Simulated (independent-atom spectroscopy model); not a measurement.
# Ba₂LaSbO₆: X-ray fluorescence

Material: Ba₂LaSbO₆, density 6.48 g/cm³ (from a DFT-relaxed cell). Simulated primary fluorescence of a thick homogeneous sample (Sherman equation, xraylib cascade cross sections); no secondary enhancement or detector response. Only a fixed set of main lines is modelled (Kα, Kβ; from Sc Lℓ, Lη, Lα, Lβ1-4,6,15, Lγ1-3; from Gd Mα and Mβ, which are rough), and Siegbahn partners within 80 eV are merged at their weighted mean. Lines under 1 keV or 0.3 % are left out.

Conditions: 30 keV photons, incidence 60°, take-off 40° from the surface.

```
energy (keV)  assignment  relative intensity  depth (μm)
       3.188       Sb Lℓ                0.70         1.5
       3.437       Sb Lη                0.32         1.9
       3.604    Sb Lα1,2                25.1         2.1
       3.844      Sb Lβ1                14.9         2.5
       3.915    Sb Lβ3,4                16.6         2.6
       3.954       Ba Lℓ                 4.4         2.6
       4.101   Sb Lβ2,15                 4.4         2.9
       4.121       La Lℓ                 2.8         2.9
       4.331       Ba Lη                 1.8         2.5
       4.349      Sb Lγ1                 1.9         2.5
       4.465    Ba Lα1,2               100.0         2.3
       4.529       La Lη                 1.0         2.4
       4.600    Sb Lγ2,3                 3.3         2.5
       4.649    La Lα1,2                64.0         2.6
       4.827      Ba Lβ1                69.2         2.6
       4.897    Ba Lβ3,4                58.3         2.7
       4.994      Ba Lβ6                 1.1         2.9
       5.042      La Lβ1                44.6         2.9
       5.062      La Lβ4                13.8         3.0
       5.143      La Lβ3                22.1         3.1
       5.157   Ba Lβ2,15                21.0         3.1
       5.212      La Lβ6                0.70         3.2
       5.384   La Lβ2,15                 9.0         2.2
       5.531      Ba Lγ1                 8.4         2.0
       5.792      La Lγ1                 4.8         1.9
       5.804    Ba Lγ2,3                 9.3         1.9
       6.069    La Lγ2,3                 5.1         1.8
```

The depth is the 1/e sampling depth of each line in this geometry.

Question: How do the shares of the listed intensity compare with the atomic fractions?

Answer: Ba: 53.8 % of the intensity, 20.0 % of the atoms; La: 33.0 % of the intensity, 10.0 % of the atoms; Sb: 13.2 % of the intensity, 10.0 % of the atoms. Excitation, fluorescence yield and absorption in the matrix differ from line to line. No peak is listed for O (not excited, outside the range or under the cut).
